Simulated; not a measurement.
**Charge transition levels of the Cr on the Sn site in SnS2, term by term**

These are results of DFT PBE, scalar-relativistic, plane waves, PAW, not measurements. Run with 420 eV cutoff, 2×2×2 k-mesh, shifted by half a step, Gaussian smearing of 0.01 eV, collinear spin.

Host crystal, relaxed:

```cif
data_structure
_symmetry_space_group_name_H-M 'P 1'
_symmetry_Int_Tables_number 1
_cell_length_a 3.7031
_cell_length_b 3.7031
_cell_length_c 6.8277
_cell_angle_alpha 90.000
_cell_angle_beta 90.000
_cell_angle_gamma 120.000
_cell_volume 81.08
loop_
_atom_site_label
_atom_site_type_symbol
_atom_site_fract_x
_atom_site_fract_y
_atom_site_fract_z
_atom_site_occupancy
Sn1 Sn 0.00000 0.00000 0.00000 1
S1 S 0.33333 0.66667 0.21645 1
S2 S 0.66667 0.33333 0.78355 1
```

The Cr on the Sn site was set at (0.000, 0.000, 0.000) of the host cell, in a supercell of 48 sites (1297 Å³), relaxed at fixed cell in each charge q. The host's Kohn–Sham gap is 1.53 eV and its static dielectric constant 12.3 (mean). For each charge: the supercell's free energy over the neutral one with q electrons exchanged at the valence band top, F(q) − F(0) + qE_v; the image-charge term; and the term that aligns the potential far from the defect with the host's.

```json
{"q": "+1", "F(q) − F(0) + qE_v (eV)": "-0.018", "image charge (eV)": "0.187", "alignment (eV)": "-0.122"}
{"q": "0", "F(q) − F(0) + qE_v (eV)": "0.000", "image charge (eV)": "0.000", "alignment (eV)": "0.000"}
{"q": "-1", "F(q) − F(0) + qE_v (eV)": "0.145", "image charge (eV)": "0.187", "alignment (eV)": "0.113"}
```

Problem. Add the terms and find the levels between neighbouring charges, ε(q/q′) = [A(q′) − A(q)]/(q − q′), with and without the two corrections.

Solution. A(q): 0.047 eV for +1, 0.000 eV for 0, 0.445 eV for -1.
```csv
level,corrected (eV over E_v),uncorrected (eV)
(+1/0),-0.05,0.02
(0/-1),0.44,0.15
```

As a check, a point charge in a simple cubic cell of this volume has q²αe²/(2εL) = 0.152 q² eV (e² = 14.40 eV Å, α = 2.837, L = 10.91 Å); the shape of the real cell and the anisotropy of ε can change it somewhat. The term grows as q², so it pushes donor levels down and acceptor levels up.

Problem. Which of these charges is lowest with the Fermi level at the valence band top, at mid-gap and at the conduction band bottom?

Solution. The line A(q) + qE_F that lies lowest gives the charge: 0 at E_F = 0.00 eV, -1 at E_F = 0.77 eV, -1 at E_F = 1.53 eV. (+1/0) falls outside this Kohn–Sham gap, so the change of charge isn't reached within it; the real gap is usually wider and may hold a localised level, while a level that comes from a carrier in the host's bands only marks the band edge and moves with it. In charge +1 the extra carrier may sit in the host's bands, sampled away from their edge; a term of -0.02 eV would put the level beside it at that edge (it also undoes corrections that don't apply to a spread carrier) and isn't included above. Charges beyond those computed could lie lower near the band edges.

Problem. The neutral defect forms at 0.22 eV with atoms taken from and returned to the elements. What are the formation energies at those three Fermi levels, and what share of sites would hold the defect at 1200 K with E_F at mid-gap, if the host still stood at that temperature?

Solution. E_f = E_f(0) + A(q) + qE_F = 0.22, -0.10, -0.86 eV. With E_f this low the dilute formula fails: the defect would form in large numbers and pin the Fermi level, or these chemical potentials lie outside the host's range of stability. Both elements stand at their elemental potentials, a limit that the host or competing compounds often put out of reach. The small cell and the narrow Kohn–Sham gap leave errors of tenths of an eV or more.

Chromium on the tin site behaves as a deep acceptor: the (0/-1) level lies in the lower part of the gap, at 0.44 eV, and the negative charge is the lowest of those computed at mid-gap and above. The likely reason is the d shell. Replacing Sn(IV) formally leaves Cr(IV), d², in an octahedron of sulfur, and one more electron gives Cr(III), d³, whose half-filled t2g shell is favoured by exchange and the ligand field. The centre should therefore trap electrons and compensate donors in n-type material, while being too deep to be an efficient source of holes.

The corrections matter much more for this level than for the donor side, because the image-charge and alignment terms add for the negative charge but largely cancel for the positive one. The positive state offers no evidence for Cr(V), since its hole belongs to the host's bands. Chromium between the layers, a plausible competing site that could act as a donor, would have to be compared before net doping could be predicted.

Run times: 7 of the runs behind this (inputs of 2 to 48 atoms) needed 6.6 s to 5.7 min of wall time each (median 45 s), on 1 to 10 threads of various Intel Xeon processors (where recorded). Among them: PBE single point, 45 s on 4 threads; PBE relaxation (3 runs), 4.5 to 5.7 min each on 4 threads. Launch command of the longest: `dft run input.yaml --threads 4 --pin off --max-ram 10240MiB --backend cpu --events-out ev --progress --plain --runs-dir out`. The times give a sense of scale, and aren't a controlled comparison. Some machines were shared with other jobs. The program was a development build.
